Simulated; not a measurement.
A plane-wave DFT run (scalar-relativistic PAW potentials unless the input names others): input and command.

```yaml
crystal:
  lattice:
    - [0.0, 7.1432444434, 6.8341755616]
    - [0.0, -7.1432444434, 6.8341755616]
    - [8.2483082046, 0.0, -6.8341755616]
  atoms:
    - { symbol: MGx, position: [0.2559955587, 0.2502113353, 0.5036508944] }
    - { symbol: Mg, position: [0.7476553357, 0.7534395591, 0.5036508944] }
    - { symbol: Mg, position: [0.37919901, 0.87919901, 0.25839802] }
    - { symbol: Mg, position: [0.5023446643, 0.4965604409, -0.0036508944] }
    - { symbol: Mg, position: [-0.0059955587, -0.0002113353, -0.0036508944] }
    - { symbol: Mg, position: [0.125, 0.625, 0.75] }
    - { symbol: Mg, position: [0.87080099, 0.37080099, 0.24160198] }
    - { symbol: I, position: [0.9204279835, 0.0851719709, 0.2533397034] }
    - { symbol: I, position: [0.5446855568, 0.2132915236, -0.0009951133] }
    - { symbol: I, position: [0.0455120036, 0.7118180175, 0.0020834213] }
    - { symbol: I, position: [0.6685063384, 0.8225412284, 0.75] }
    - { symbol: I, position: [0.7934285822, 0.4597345962, 0.4979165787] }
    - { symbol: I, position: [0.2956806701, 0.9642866369, 0.5009951133] }
    - { symbol: I, position: [0.4170882801, 0.5818322675, 0.2466602966] }
    - { symbol: I, position: [0.1682218987, 0.3367267442, 0.75] }
    - { symbol: I, position: [0.7053144432, 0.0367084764, 0.5009951133] }
    - { symbol: I, position: [0.3295720165, 0.1648280291, 0.2466602966] }
    - { symbol: I, position: [0.8329117199, 0.6681677325, 0.2533397034] }
    - { symbol: I, position: [0.4565714178, 0.7902654038, 0.0020834213] }
    - { symbol: I, position: [0.5814936616, 0.4274587716, 0.75] }
    - { symbol: I, position: [0.0817781013, 0.9132732558, 0.75] }
    - { symbol: I, position: [0.2044879964, 0.5381819825, 0.4979165787] }
    - { symbol: I, position: [0.9543193299, 0.2857133631, -0.0009951133] }
basis:
  ecutwfc: 420
kpoints:
  mp_grid: { grid: [2, 2, 2] }
hamiltonian:
  xc: pbe
  dispersion: d3bj
scf:
  occupations: { method: gaussian, width: 0.05 }
  max_iter: 80
output:
  forces: true
  eigenvalues: true
  stress: true
```

```bash
dft run input.yaml --threads 4 --pin off --max-ram 9216MiB --backend cpu --events-out ev --progress --plain --runs-dir out
```

Question: What will the program do with this input?

Answer: The program refuses it, because of an unknown element (crystal.atoms[0].symbol: "Mg" → "MGx"). With the sound run's settings it is accepted.

Abridged log:
```
Error: YAML parse error: error: line 7 column 17: `MGx` is not an element symbol (H … Og, case-exact)
 --> <input>:7:17
  |
5 |     - [8.2483082046, 0.0, -6.8341755616]
6 |   atoms:
7 |     - { symbol: MGx, position: [0.2559955587, 0.2502113353, 0.5036508944] }
  |                 ^ `MGx` is not an element symbol (H … Og, case-exact)
8 |     - { symbol: Mg, position: [0.7476553357, 0.7534395591, 0.5036508944] }
9 |     - { symbol: Mg, position: [0.37919901, 0.87919901, 0.25839802] }
  |
```